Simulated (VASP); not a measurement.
# AlP: equation of state with PBE

AlP:

```
P Al
1.0
     0.00000    2.72550    2.72550
     2.72550    0.00000    2.72550
     2.72550    2.72550    0.00000
P Al
1 1
Cartesian
  4.0882 4.0882 4.0882
  0.0000 0.0000 0.0000
```

```
Program                : VASP 6.6.1
Task                   : equation of state
Functional             : PBE
Potentials or basis    : VASP PAW PBE potentials, release 64 (P, Al)
Cutoff                 : 520 eV
k mesh                 : 8 × 8 × 8
Occupations            : fermi-dirac, width 0.05 eV
Spin                   : no spin polarisation
Further INCAR settings : ALGO = Normal; EDIFF = 1e-07; NBANDS = 11
```

```
Equilibrium volume                      : 20.87 Å³/atom
Bulk modulus                            : 83 GPa
Pressure derivative of the bulk modulus : 4.1
```

Energy against volume, from the lowest point:
```
volume (Å³/atom)  energy (meV/atom)
          19.031              48.28
          19.436              28.11
          19.841              13.72
          20.246               4.56
          20.651               0.14
          21.056               0.00
          21.461               3.74
```

All runs of the series together: 60 s on 1 thread of AMD EPYC 9R45 (Zen 5) (shared host).

PBE usually gives volumes a little too large and moduli too small. Zero-point motion and thermal expansion aren't in these numbers.
